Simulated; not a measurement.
# A run on AlNi3 that went wrong

Intended: AlNi3, PBE, plane waves and PAW. The input:

```yaml
crystal:
  lattice:
    - [0.0, 2.8018887551, 2.8018887551]
    - [2.8018887551, 0.0, 2.8018887551]
    - [2.8018887551, 2.8018887551, 0.0]
  atoms:
    - { symbol: Al, position: [0.5, 0.5, 0.5] }
    - { symbol: Ni, position: [0.25, 0.25, 0.25] }
    - { symbol: Ni, position: [0.0, 0.0, 0.0] }
    - { symbol: Ni, position: [0.75, 0.75, 0.75] }
basis:
  ecutwfc: 420
kpoints:
  mp_grid: { grid: [14, 14, 14] }
hamiltonian:
  xc: pbe
  hubbard: { sites: [{ species: Al, l: f, u_eff: 4.0 }] }
scf:
  occupations: { method: gaussian, width: 0.1 }
output:
  forces: true
  stress: true
  eigenvalues: true
```

Command:

```bash
dft run input.yaml --threads 1 --pin off --max-ram 2560MiB --backend cpu --events-out ev --progress --plain --runs-dir out
```

Output, shortened:

```text
Error: inconsistent input (hamiltonian.hubbard.sites[].l, hamiltonian.hubbard.sites[].shell): the file of Al doesn't list 4f, and it can't be added: PBE doesn't bind the shell 4f of the free atom, whose level lies at +1.02 eV. Type an atom or ion with it (hamiltonian.pseudopotentials.projection_atoms), take another file or name another shell
```

Problem. What is the cause?
A. Too few SCF iterations allowed
B. A Hubbard U on a shell that the atom lacks
C. A smearing that washes the moments out
D. Lattice vectors converted from bohr twice
E. Two atoms' positions swapped

Solution. B. The term needs an orbital to project on. The cure is the entry removed.

The change to the input:

```diff
 hamiltonian:
-  hubbard: { sites: [{ species: Al, l: f, u_eff: 4.0 }] }
```

Result of the mended run: a pressure of 7.11 GPa, no gap.

The mended run took 9.9 s on 1 thread of Intel(R) Xeon(R) Processor @ 2.70GHz (shared host), peak memory 0.43 GiB.